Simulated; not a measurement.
# Sn2Ir (Fm-3m): a series of runs

One crystal, Sn2Ir, is run at these levels: HF, r2SCAN0, r2SCANh, r2SCAN50; tasks: single point.

Program: an electronic-structure code. These are calculated values, not measurements. Logs are shortened: lines on timing, memory, paths and dates and some standing lists are left out, and cuts for length are marked.

### 1 Starting point

Symmetry: Fm-3m, No. 225, cubic system. Conventional cell: a = 6.338 Å, b = 6.338 Å, c = 6.338 Å, α = 90.00°, β = 90.00°, γ = 90.00°. Ir (site symmetry m-3m) is surrounded by 8 Sn at 2.74 Å. Sn (site symmetry -43m) is surrounded by 4 Ir at 2.74 Å.

### 2 Single point, HF

input.yaml

```yaml
crystal:
  lattice:
    - [0.0, 3.169, 3.169]
    - [3.169, 0.0, 3.169]
    - [3.169, 3.169, 0.0]
  atoms:
    - { symbol: Ir, position: [0.0, 0.0, 0.0] }
    - { symbol: Sn, position: [0.75, 0.75, 0.75] }
    - { symbol: Sn, position: [0.25, 0.25, 0.25] }
hamiltonian:
  xc: hf
  pseudopotentials: { kind: paw }
kpoints:
  mp_grid: { grid: [4, 4, 4] }
scf:
  occupations: { method: fermi_dirac, width: 0.05 }
output:
  forces: true
  stress: true
  eigenvalues: true
```

Potentials or basis: built-in PAW.

On the command line:

```
$ dft run input.yaml --threads 2 --pin off --max-ram 5632MiB --backend cpu --events-out ev --progress --plain --runs-dir out
```

The program printed:

```text
Warning: output.stress: scf.convergence.dr2_threshold = 1e-7 eV (the SCF's general default) is looser than the 3e-10 eV advised for a printed stress (1e-10 eV for each atom of the cell: 3). What an SCF threshold leaves in a stress goes as its square root, and in the free energy as the threshold itself, and one threshold admits the most on a small cell: of the crystals measured, under no hybrid functional and no lock of the moments, on runs that ended without the residual-converged pass, on stresses that held no estimate of that error, the worst erred by over 100 MPa in a component at 1e-7 eV an atom and by under 5 at 1e-10. Set scf.convergence.dr2_threshold to 3e-10 eV or tighter. The threshold is an SCF's pass mark: one that does not reach it within its budget of iterations ends unconverged, or closes short of it on a stop that the run arms, and scf.convergence.dr2_threshold's page says what that costs each kind of run
Warning: output.stress: scf.exx.energy_threshold = 1e-6 eV is looser than the 3e-8 eV advised for a stress under a hybrid functional (1e-8 eV for each atom of the cell: 3). Every SCF of the exchange loop can meet its threshold on dr2 while the loop round them stops early: no threshold on dr2 bounds what that leaves in the stress. Set scf.exx.energy_threshold to 3e-8 eV or tighter. The threshold is the loop's pass mark: a loop that does not reach it within its budget of cycles ends unconverged, and scf.exx.energy_threshold's page has the law
Warning: RAYON_NUM_THREADS=2 ignored (pool sized by the plan → 2); use --threads N
Engine: dft, x86_64-unknown-linux-gnu
Pseudopotentials: kind: paw
Pseudopotential: Ir, paw, valence charge 17, recommended cutoff 420 eV (normal), Ir.paw
Pseudopotential: Sn, paw, valence charge 14, recommended cutoff 420 eV (normal), Sn.paw
Functional definition: HF
  exchange = exact_x
  correlation = 0
Crystal: 3 atoms, lattice volume = 63.650 Å³
Basis set: ecut = 420 eV, 1243 PW (Γ)
Bands: 27, of which v1, the nominal top of the filled ones, is band 23 counted from 1 (22 counted from 0)
Symmetry: 48 space group operations
Space group: Fm-3m (ITA 225), of the structure as read, at distance tolerance 4.0e-5 Å
k-points: 8 of 64
Non-local potential: Ir, projectors of the file, l = 0: 3, l = 1: 2, l = 2: 2, l = 3: 1
Non-local potential: Sn, projectors of the file, l = 0: 2, l = 1: 2, l = 2: 2, l = 3: 2
PAW form: soft (Blöchl's): semilocal exchange-correlation on the pseudo side does not see the compensation charge
PAW frozen core: Ir, regenerated for the run's functional, and the local potential with it (the file was generated under x = pbe(κ = 0.804, μ = 0.2195149727645171), c = pbe(β = 0.06672455060314922))
PAW frozen core: Sn, regenerated for the run's functional, and the local potential with it (the file was generated under x = pbe(κ = 0.804, μ = 0.2195149727645171), c = pbe(β = 0.06672455060314922))
PAW one-centre angular grid: Ir, 590 points (default); XC on 64 Gauss nodes
PAW one-centre angular grid: Sn, 590 points (default); XC on 64 Gauss nodes
Initial density: superposition of atomic densities (neutral atoms: chi_scale 0, normalization atom), corrected by the library's trained network
Initial wavefunctions: pseudopotential atomic-orbital guess
Functional: x = pbe(κ = 0.804, μ = 0.2195149727645171), c = none, warm-up for x = 0 pbe(κ = 0.804, μ = 0.2195149727645171) + 1 exact, c = none
SCF iter   1: F=—  HF=-23708.011286 eV  |F-HF|=—  |Δ(HF+E_count)|=         —  Δρ=1.96e-2  dr2=3.17e-1  ethr=1.77e-3  ⟨swp⟩=6.9  Hψ=937  notcnv=0
preconditioner: auto → Kerker (q_TF=auto, 2.575 Å⁻¹)  [metal: Δε(μ)=0.039 eV  Ē_g=17.059 eV  σ=0.050 eV  W_gap=0.19  n_scr=14 (ndim 8)  ℏωp=28.3 eV  f_vac=0.036  D(μ)=3.34/eV (n_scr^D=26)]
iter 2 solved again at ethr=1.21e-5 eV; its pass at ethr=7.04e-4 eV (dr2=5.45e-3 eV) is discarded
SCF iter   2: F=—  HF=-23707.952533 eV  |F-HF|=—  |Δ(HF+E_count)|=   5.88e-2  Δρ=4.01e-3  dr2=6.12e-3  ethr=1.21e-5  ⟨swp⟩=5.0  Hψ=1013  notcnv=0  defer=1
preconditioner: auto → none  [insulator: Δε(μ)=0.131 eV  Ē_g=17.035 eV  σ=0.050 eV  W_gap=0.57  n_scr=14 (ndim 8)  ℏωp=28.3 eV  f_vac=0.037  D(μ)=3.01/eV (n_scr^D=26)]
SCF iter   3: F=—  HF=-23707.951925 eV  |F-HF|=—  |Δ(HF+E_count)|=   6.08e-4  Δρ=1.67e-3  dr2=1.05e-3  ethr=1.21e-5  ⟨swp⟩=3.1  Hψ=425  notcnv=0
SCF iter   4: F=—  HF=-23707.952094 eV  |F-HF|=—  |Δ(HF+E_count)|=   1.69e-4  Δρ=7.96e-4  dr2=1.60e-4  ethr=2.34e-6  ⟨swp⟩=4.0  Hψ=492  notcnv=0
SCF iter   5: F=—  HF=-23707.952145 eV  |F-HF|=—  |Δ(HF+E_count)|=   5.14e-5  Δρ=2.18e-4  dr2=2.03e-5  ethr=3.56e-7  ⟨swp⟩=3.2  Hψ=498  notcnv=0
SCF iter   6: F=—  HF=-23707.952153 eV  |F-HF|=—  |Δ(HF+E_count)|=   7.38e-6  Δρ=4.33e-5  dr2=1.07e-6  ethr=4.52e-8  ⟨swp⟩=4.0  Hψ=497  notcnv=0
SCF iter   7: F=—  HF=-23707.952153 eV  |F-HF|=—  |Δ(HF+E_count)|=   4.88e-7  Δρ=1.81e-5  dr2=3.55e-7  ethr=2.38e-9  ⟨swp⟩=3.8  Hψ=500  notcnv=0
SCF iter   8: F=—  HF=-23707.952153 eV  |F-HF|=—  |Δ(HF+E_count)|=   5.08e-8  Δρ=8.41e-6  dr2=7.82e-8  ethr=7.89e-10  ⟨swp⟩=2.0  Hψ=398  notcnv=0
SCF iter   9: F=-23707.952153 eV  HF=-23707.952153 eV  |F-HF|=1.96e-10  |Δ(HF+E_count)|=   9.69e-9  Δρ=8.40e-7  dr2=2.58e-10  ethr=1.74e-10  ⟨swp⟩=3.6  Hψ=444  notcnv=0
SCF 1 converged in 9 iterations: F = -23707.952153 eV  dr2 = 2.58e-10
Initial density: handed on by an earlier stage of this run
Initial wavefunctions: those handed on with the density
Functional: x = 0 pbe(κ = 0.804, μ = 0.2195149727645171) + 1 exact, c = none
Frozen-core exchange: fock
iter 1 solved again at ethr=7.52e-4 eV; its pass at ethr=1.00e-1 eV (dr2=3.38e-1 eV) is discarded
SCF iter   1: F=—  HF=-23732.684195 eV  |F-HF|=—  |Δ(HF+E_count)|=         —  Δρ=2.32e-2  dr2=7.48e-1  ethr=7.52e-4  ⟨swp⟩=4.4  Hψ=1131  notcnv=0
preconditioner: auto → none  [insulator: Δε(μ)=2.027 eV  Ē_g=15.262 eV  σ=0.050 eV  W_gap=0.87  n_scr=14 (ndim 8)  ℏωp=19.2 eV  f_vac=0.039  D(μ)=1.12/eV (n_scr^D=8)]
SCF iter   2: F=—  HF=-23732.550771 eV  |F-HF|=—  |Δ(HF+E_count)|=   1.33e-1  Δρ=1.15e-2  dr2=2.89e-1  ethr=7.52e-4  ⟨swp⟩=3.9  Hψ=538  notcnv=0
SCF iter   3: F=—  HF=-23732.524260 eV  |F-HF|=—  |Δ(HF+E_count)|=   2.65e-2  Δρ=4.47e-3  dr2=2.41e-1  ethr=1.76e-4  ⟨swp⟩=3.2  Hψ=511  notcnv=0
SCF iter   4: F=—  HF=-23732.521253 eV  |F-HF|=—  |Δ(HF+E_count)|=   3.01e-3  Δρ=9.28e-4  dr2=2.26e-1  ethr=1.34e-5  ⟨swp⟩=2.9  Hψ=414  notcnv=0
SCF iter   5: F=—  HF=-23732.521215 eV  |F-HF|=—  |Δ(HF+E_count)|=   3.80e-5  Δρ=7.96e-5  dr2=2.21e-6  ethr=5.22e-7  ⟨swp⟩=3.9  Hψ=584  notcnv=0
[... 37 lines left out ...]
preconditioner: auto → none  [insulator: Δε(μ)=2.093 eV  Ē_g=15.288 eV  σ=0.050 eV  W_gap=0.84  n_scr=14 (ndim 8)  ℏωp=19.2 eV  f_vac=0.036  D(μ)=1.05/eV (n_scr^D=8)]
SCF iter   2: F=—  HF=-23733.092382 eV  |F-HF|=—  |Δ(HF+E_count)|=   1.31e-5  Δρ=5.47e-5  dr2=7.86e-5  ethr=5.26e-8  ⟨swp⟩=4.0  Hψ=489  notcnv=0
SCF iter   3: F=—  HF=-23733.092381 eV  |F-HF|=—  |Δ(HF+E_count)|=   1.97e-7  Δρ=2.65e-5  dr2=7.73e-5  ethr=1.42e-9  ⟨swp⟩=4.0  Hψ=652  notcnv=0
SCF iter   4: F=—  HF=-23733.092765 eV  |F-HF|=—  |Δ(HF+E_count)|=   3.84e-4  Δρ=1.48e-4  dr2=2.45e-5  ethr=5.29e-10  ⟨swp⟩=5.2  Hψ=903  notcnv=0
SCF iter   5: F=—  HF=-23733.092762 eV  |F-HF|=—  |Δ(HF+E_count)|=   2.79e-6  Δρ=1.45e-5  dr2=1.84e-5  ethr=5.29e-10  ⟨swp⟩=4.0  Hψ=585  notcnv=0
SCF iter   6: F=—  HF=-23733.092820 eV  |F-HF|=—  |Δ(HF+E_count)|=   5.78e-5  Δρ=9.30e-5  dr2=9.76e-6  ethr=2.30e-10  ⟨swp⟩=5.1  Hψ=861  notcnv=0
SCF iter   7: F=—  HF=-23733.092819 eV  |F-HF|=—  |Δ(HF+E_count)|=   1.28e-6  Δρ=3.71e-6  dr2=6.58e-6  ethr=2.30e-10  ⟨swp⟩=4.5  Hψ=553  notcnv=0
Mixer restart at iter 7: flushing history
SCF iter   8: F=—  HF=-23733.092839 eV  |F-HF|=—  |Δ(HF+E_count)|=   2.03e-5  Δρ=5.80e-5  dr2=3.82e-6  ethr=1.52e-11  ⟨swp⟩=5.8  Hψ=929  notcnv=0
SCF iter   9: F=-23733.092846 eV  HF=-23733.092847 eV  |F-HF|=2.81e-7  |Δ(HF+E_count)|=   7.44e-6  Δρ=3.83e-5  dr2=1.20e-6  ethr=1.52e-11  ⟨swp⟩=5.5  Hψ=925  notcnv=0
SCF 6 stopped early in 9 iterations: F = -23733.092846 eV  dr2 = 1.20e-6
hybrid outer 5: dexx = +5.780e-4 eV, tail = 3.89e-5 eV, Δε = 4.66e-2 eV (about 1.73e-2 eV left of the loop's levels)
Frozen-core exchange: fock
SCF iter   1: F=—  HF=-23733.092856 eV  |F-HF|=—  |Δ(HF+E_count)|=         —  Δρ=3.38e-5  dr2=1.22e-6  ethr=1.07e-7  ⟨swp⟩=4.8  Hψ=520  notcnv=0
preconditioner: auto → none  [insulator: Δε(μ)=2.085 eV  Ē_g=15.291 eV  σ=0.050 eV  W_gap=0.84  n_scr=14 (ndim 8)  ℏωp=19.2 eV  f_vac=0.036  D(μ)=1.05/eV (n_scr^D=8)]
SCF iter   2: F=—  HF=-23733.092857 eV  |F-HF|=—  |Δ(HF+E_count)|=   1.26e-6  Δρ=2.60e-5  dr2=2.79e-7  ethr=1.49e-9  ⟨swp⟩=4.0  Hψ=538  notcnv=0
SCF iter   3: F=—  HF=-23733.092858 eV  |F-HF|=—  |Δ(HF+E_count)|=   6.77e-7  Δρ=1.71e-5  dr2=1.45e-7  ethr=2.07e-10  ⟨swp⟩=4.6  Hψ=591  notcnv=0
SCF iter   4: F=—  HF=-23733.092858 eV  |F-HF|=—  |Δ(HF+E_count)|=   9.35e-8  Δρ=1.60e-5  dr2=2.70e-7  ethr=2.07e-10  ⟨swp⟩=4.4  Hψ=541  notcnv=0
SCF iter   5: F=—  HF=-23733.092858 eV  |F-HF|=—  |Δ(HF+E_count)|=  2.73e-10  Δρ=1.11e-5  dr2=1.49e-7  ethr=2.07e-10  ⟨swp⟩=4.0  Hψ=454  notcnv=0  defer=1
SCF iter   6: F=-23733.092858 eV  HF=-23733.092858 eV  |F-HF|=9.12e-9  |Δ(HF+E_count)|=   2.99e-8  Δρ=2.93e-6  dr2=1.04e-8  ethr=2.07e-10  ⟨swp⟩=3.9  Hψ=463  notcnv=0  defer=1
SCF 7 converged in 6 iterations: F = -23733.092858 eV  dr2 = 1.04e-8
  Residual-converged pass: ⟨swp⟩=3.0  Hψ=472  notcnv=0  max |occ|·‖R‖ = 2.4e-6 eV (tolerance 2.4e-6 eV)  dr2=1.03e-8  dr2_onsite=4.09e-10  max |Δocc| = 1.4e-11
hybrid outer 6: dexx = +5.519e-6 eV, tail = 9.41e-8 eV, Δε = 2.64e-3 eV (about 3.56e-4 eV left of the loop's levels)
Frozen-core exchange: fock
SCF iter   1: F=—  HF=-23733.092858 eV  |F-HF|=—  |Δ(HF+E_count)|=         —  Δρ=5.36e-6  dr2=2.23e-8  ethr=9.57e-10  ⟨swp⟩=5.5  Hψ=553  notcnv=0
preconditioner: auto → none  [insulator: Δε(μ)=2.084 eV  Ē_g=15.292 eV  σ=0.050 eV  W_gap=0.84  n_scr=14 (ndim 8)  ℏωp=19.2 eV  f_vac=0.036  D(μ)=1.05/eV (n_scr^D=8)]
SCF iter   2: F=-23733.092858 eV  HF=-23733.092858 eV  |F-HF|=1.13e-9  |Δ(HF+E_count)|=   2.33e-9  Δρ=2.40e-6  dr2=3.29e-9  ethr=4.39e-11  ⟨swp⟩=3.9  Hψ=510  notcnv=0  defer=1
SCF 8 converged in 2 iterations: F = -23733.092858 eV  dr2 = 3.29e-9
  Residual-converged pass: ⟨swp⟩=2.8  Hψ=406  notcnv=0  max |occ|·‖R‖ = 2.4e-6 eV (tolerance 2.4e-6 eV)  dr2=3.30e-9  dr2_onsite=8.11e-11  max |Δocc| = 1.9e-12
hybrid outer 7: dexx = +9.941e-9 eV, tail = 8.62e-9 eV, Δε = 3.56e-4 eV (about 2.26e-4 eV left of the loop's levels), ΔF = 2.78e-17 eV/Å (tail 3.42e-17)
hybrid SCF converged: 7 outer / 39 inner (+9 warm-up), last move |dexx| = 9.94e-9 eV, tail = 8.62e-9 eV
Stability not checked: this state was not tested for a lower state beside it, because the functional holds exact exchange (a hybrid, or Hartree-Fock), whose exchange loop this test does not read (fock_operator; see scf.lower_state_search)
Free energy (F): -23733.092858 eV
Frozen-core exchange: fock
Harris-Foulkes:  -23733.092858 eV  (|F-HF|=1.13e-9)
Internal energy: -23733.084179 eV  (E = F + TS)
E sigma→0 (E₀):  -23733.088518 eV
Entropy (-TS):   -0.008679 eV (-2.893 meV/atom)
Fermi energy:    14.621075 eV
--- Per-component energies (eV) ---
  E_band       = -664.119561
  E_kinetic    = 999.427182
  E_local      = -3238.760279  (includes V_loc(G=0)·N_el)
  E_nonlocal   = 0.761144
  E_hartree    = 1700.960524
  E_xc         = 0.000000
  E_vxc        = 0.000000  (∫ρ·V_xc dr)
  E_exx        = -598.807839  (= α·E_x^exact, valence–valence)
  E_paw        = -17691.221927  (= ΣΔE_a)
  E_vpaw       = -629.852009  (= ΣTr[D̂ρ^β])
  E_aug_tail   = 0.000048  (compensation charges beyond the density's cutoff)
  E_ewald      = -4899.366238
  E_core_change = -6.076796  (= ΣΔE_core)
  E_smearing   = -0.008679  (= −TS)
  E_closure    = 0.000001  (closes the sum)
  Σ components = -23733.092858   (vs F -23733.092858, Δ=3.64e-12)
--- Forces (eV/Å), atoms counted from 1 ---
  atom   1  Ir     0.00000000    -0.00000000     0.00000000
  atom   2  Sn     0.00000000    -0.00000000     0.00000000
  atom   3  Sn     0.00000000    -0.00000000    -0.00000000
  max |Σ_I F_I| component: 2.31e-17 eV/Å
--- Stress (GPa, compression-positive) ---
        1.236768      -0.000000       0.000000
       -0.000000       1.236768      -0.000000
        0.000000      -0.000000       1.236768
  P = ⅓ Tr σ = 1.2368 GPa (12.368 kbar)
--- Band table (eV; the first three rows and the last of 8) ---
  k-point 0: bands = ["-94.1407", "-45.9896", "-45.9896", "-45.9896", "-16.7245", "-16.7245", "-16.5785", "-16.5785", "-16.5785", "-16.3873", "-16.3873", "-16.3873", "-16.2542", "-16.2542", "-2.7384", "6.8988", "6.8988", "6.8988", "8.7442", "8.7442", "14.3863", "21.9624", "21.9624", "21.9624", "23.3046", "23.3046", "23.3046"]
  k-point 1: bands = ["-94.1404", "-45.9849", "-45.9849", "-45.9758", "-16.6563", "-16.6563", "-16.5672", "-16.5513", "-16.5513", "-16.4142", "-16.4142", "-16.4057", "-16.3267", "-16.3267", "-1.6342", "4.9172", "7.2935", "7.2935", "8.6489", "8.6489", "12.8259", "18.5849", "18.5849", "19.0149", "22.7009", "23.5858", "23.5858"]
  k-point 2: bands = ["-94.1415", "-45.9822", "-45.9822", "-45.9693", "-16.5078", "-16.4963", "-16.4963", "-16.4920", "-16.4920", "-16.4905", "-16.4905", "-16.4710", "-16.4702", "-16.4702", "0.6680", "2.3581", "7.3804", "7.3804", "9.2413", "9.3878", "9.3878", "14.3235", "14.3235", "20.4182", "22.6355", "23.4551", "23.4551"]
  k-point 7: bands = ["-94.1406", "-45.9722", "-45.9705", "-45.9705", "-16.6133", "-16.6133", "-16.5619", "-16.5347", "-16.4780", "-16.4780", "-16.4423", "-16.4132", "-16.3722", "-16.3722", "2.9961", "2.9961", "5.5040", "6.1523", "9.1507", "9.4826", "9.7704", "9.7704", "11.6313", "23.0097", "23.0097", "25.2945", "25.5630"]
```

Run time: 52 s. Hardware: 2 threads of Intel Xeon Platinum 8259CL at 2.50GHz (Skylake/Cascade Lake), shared host; peak memory 0.95 GiB.

Results:

* Free energy: -23733.0929 eV
* Pressure: 1.2 GPa
* Band gap on the k mesh: none (metal or under the smearing width)

Caveat: the k mesh is coarse (spacing up to 0.43 Å⁻¹), so the values aren't converged, least of all with exact exchange; the PAW data sets come from PBE, with cores solved anew for the run's functional, which leaves a small shift of forces and pressure; the thresholds are loose for stress.

[end of part 1 of 2]
